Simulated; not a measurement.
ThTe:

```
CELL_PARAMETERS angstrom
3.83800 0.00000 0.00000
0.00000 3.83800 0.00000
0.00000 0.00000 3.83800
ATOMIC_POSITIONS crystal
Th 0.50000 0.50000 0.50000
Te 0.00000 0.00000 0.00000
```

Base run:

| Property | Result |
| --- | --- |
| Program | unnamed code |
| Functional | PBE |
| Potentials or basis | built-in PAW |
| Cutoff | 420 eV (not typed: the program's choice for these potentials) |
| k mesh | 7 × 7 × 7 |
| Occupations | fermi-dirac, width 0.05 eV |
| Spin | no spin polarisation |

Its results: band gap on the k mesh none (metal or under the smearing width); pressure 1.1 GPa.

Question: The run is repeated on the same cell with these changes: functional from PBE to BLYP. What comes out?

Answer: Band gap on the k mesh none (metal or under the smearing width); pressure 7.1 GPa.

BLYP binds less tightly than PBE, so the same cell stands under more pressure.

Caveats: spin-orbit coupling is left out, which moves the levels of the heavy elements; the PAW data sets come from PBE, with cores solved anew for the run's functional, which leaves a small shift of forces and pressure (some runs).

Wall times with 2 atoms in the input: BLYP band structure, 1.8 s; PBE band structure, 1.8 s. They ran on 2 threads of Arm Neoverse V2. This isn't a like-for-like benchmark. The hosts were shared, so the times are rough. The program was a development build.
